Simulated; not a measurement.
Crystal: Mn3Si.

```xyz
4
Lattice="0.0000 2.8610 2.8610 2.8610 0.0000 2.8610 2.8610 2.8610 0.0000" Properties=species:S:1:pos:R:3 pbc="T T T"
Mn    4.2915    4.2915    4.2915
Mn    1.4305    1.4305    1.4305
Mn    2.8610    2.8610    2.8610
Si    0.0000    0.0000    0.0000
```

Base run:

```yaml
Program: an electronic-structure code
Functional: PBEsol
Potentials_or_basis: built-in PAW
Cutoff: "420 eV (not typed: the program's choice for these potentials)"
k_mesh: 7 × 7 × 7
Occupations: fermi-dirac, width 0.05 eV
Spin: collinear spin, ferromagnetic start
Starting_moments: "[2.0, 2.0, 2.0, 0.0] μB"
Fixed_moment: 6 μB
```

Its results: pressure -7.5 GPa; site moments Mn +1.99, +1.88; Si -0.06 μB.

After a change of settings the same cell gave: pressure 136.4 GPa; site moments Mn +4.65, +4.67; Si +0.91 μB. Which change was it?
A. fixed moment from 6 μB to 18 μB; moments at the start from [2.0, 2.0, 2.0, 0.0] to [6.0, 6.0, 6.0, 0.0]
B. fixed moment from 6 μB to 15 μB; moments at the start from [2.0, 2.0, 2.0, 0.0] to [5.0, 5.0, 5.0, 0.0]
C. fixed moment from 6 μB to 12 μB; moments at the start from [2.0, 2.0, 2.0, 0.0] to [4.0, 4.0, 4.0, 0.0]
D. fixed moment from 6 μB to 24 μB; moments at the start from [2.0, 2.0, 2.0, 0.0] to [8.0, 8.0, 8.0, 0.0]

A.

Caveats: the total moment is fixed, so each spin has its own Fermi level; the PAW data sets come from PBE, with cores solved anew for the run's functional, which leaves a small shift of forces and pressure; the thresholds are loose for stress; the pressure on the cell as given is tens of GPa (some runs).

Run times: 7 timed runs behind this (PBEsol single point; inputs of 4 atoms) needed 2.4 to 3.1 s of wall time each (median 2.8 s), on 2 threads of AMD EPYC 7R43 (Zen 3). Launch command: `dft run input.yaml --threads 2 --pin off --max-ram 5632MiB --backend cpu --events-out ev --progress --plain --runs-dir out`. The hosts were shared with other jobs. The program was a development build.
